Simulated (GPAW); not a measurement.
CuO (Tenorite):

```
Cu O
1.0
     2.34465   -1.71340    0.00000
     2.34465    1.71340    0.00000
    -0.86055    0.00000    5.05944
Cu O
2 2
Direct
  0.49680 0.00320 0.50000
  0.00320 0.49680 0.00000
  0.40560 0.57140 0.75370
  0.57140 0.40560 0.25370
```

```yaml
Program: GPAW 26.7.0
Task: single point
Functional: PBEsol
Potentials_or_basis: PAW data sets generated in the run's folder for this functional
Cutoff: 800 eV
Basis: pw
k_mesh: 10 × 10 × 5
Occupations: fermi-dirac, width 0.05 eV
Spin: no spin polarisation
```

On this cell: pressure -0.1 GPa; largest force 0.797 eV/Å; band gap on the k mesh none (metal or under the smearing width).

The same run follows on a disturbed copy (atoms moved at random, drawn with an rms of 0.05 Å):

```
CELL_PARAMETERS angstrom
2.34465 -1.71340 0.00000
2.34465 1.71340 0.00000
-0.86055 0.00000 5.05944
ATOMIC_POSITIONS crystal
Cu 0.50570 0.99000 0.49524
Cu 0.01154 0.50101 0.99728
O 0.40012 0.57752 0.76099
O 0.57635 0.41408 0.25814
```

Problem. What does the disturbed cell give?

Solution. The energy (extrapolated to zero smearing) moves by +20.4 meV/atom; pressure 0.8 GPa; largest force 1.656 eV/Å; band gap on the k mesh none (metal or under the smearing width).

Forces in eV/Å, atoms in the order of the input:
```
Cu  -0.221  0.237  0.918
Cu  -1.181  0.547  0.854
O    0.959 -0.779 -1.103
O    0.443 -0.005 -0.669
```

Stress tensor (GPa, compression positive):
```
 1.32 -0.05 -2.73
-0.05  1.20  0.81
-2.73  0.81 -0.24
```

Caveats: with this Cu data set, volumes or pressures lay over 1.5 % or 2 GPa off other programs in two to four cells of ten; the run has no spin polarisation; semilocal functionals often make such compounds metallic where correlation or magnetic order opens a gap, which also shifts bond lengths.

Time and hardware: of two timed runs behind this (PBEsol single point; inputs of 4 atoms), the shorter took 2.4 min of wall time and the longer 2.6 min, on one thread of AMD EPYC 9R45 (Zen 5). The hosts were shared, so the times are rough.
